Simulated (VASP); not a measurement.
In2Au:

```
In Au
1.0
     0.00000    3.28799    3.28799
     3.28799    0.00000    3.28799
     3.28799    3.28799    0.00000
In Au
2 1
Direct
  0.75000 0.75000 0.75000
  0.25000 0.25000 0.25000
  0.00000 0.00000 0.00000
```

The cell is a database's computed one.

```yaml
Program: VASP 6.6.1
Task: relaxation of cell and atoms
Functional: RPBE
Potentials_or_basis: VASP PAW PBE potentials, release 64 (In_d, Au)
Cutoff: 600 eV
k_mesh: 12 × 12 × 12
Occupations: gaussian, width 0.1 eV
Spin: no spin polarisation
```

At the start: pressure 5.4 GPa; volume 23.70 Å³/atom.

Problem. Where does the relaxation end?

Solution. Over 16 steps the energy falls by 36.7 meV/atom and the volume is 26.03 Å³/atom (+9.9 %); space group Fm-3m (No. 225, to 0.05 Å).

Step by step:
| step | energy change (eV) | largest force (eV/Å) | pressure (GPa) | volume (Å³) |
| --- | --- | --- | --- | --- |
| 1 | 0.0000 | 0.0000 | 5.43 | 71.09 |
| 2 | -0.1059 | 0.0000 | -0.83 | 79.68 |
| 3 | -0.1100 | 0.0000 | -0.03 | 78.15 |
| 4 | -0.1099 | 0.0000 | 0.08 | 78.00 |
| 5 | -0.1099 | 0.0000 | 0.08 | 78.00 |
| 6 | -0.1099 | 0.0000 | 0.07 | 78.01 |
| 7 | -0.1099 | 0.0000 | 0.08 | 78.01 |
| 8 | -0.1099 | 0.0000 | 0.08 | 78.01 |
| 9 | -0.1099 | 0.0000 | 0.08 | 78.01 |
| 10 | -0.1099 | 0.0000 | 0.08 | 78.01 |
| 11 | -0.1099 | 0.0000 | 0.09 | 78.01 |
| 12 | -0.1100 | 0.0000 | 0.07 | 78.02 |
| 13 | -0.1100 | 0.0000 | 0.07 | 78.02 |
| 14 | -0.1100 | 0.0000 | 0.05 | 78.03 |
| 15 | -0.1100 | 0.0000 | 0.06 | 78.06 |
| 16 | -0.1100 | 0.0000 | 0.02 | 78.10 |

Final structure:
```
In Au
1.0
     0.00000    3.39267    3.39267
     3.39267    0.00000    3.39267
     3.39267    3.39267    0.00000
In Au
2 1
Direct
  0.75000 0.75000 0.75000
  0.25000 0.25000 0.25000
  0.00000 0.00000 0.00000
```

Caveat: the PAW data sets were made with another functional, which shifts forces and pressure a little.

Timing: the RPBE cell relaxation behind this (3 atoms in its input) took 20 min of wall time on one MPI rank of AMD EPYC 7R43 (Zen 3). The command was `mpirun -np 1 vasp_std > vasp.out`. The host was shared, so the time is rough.
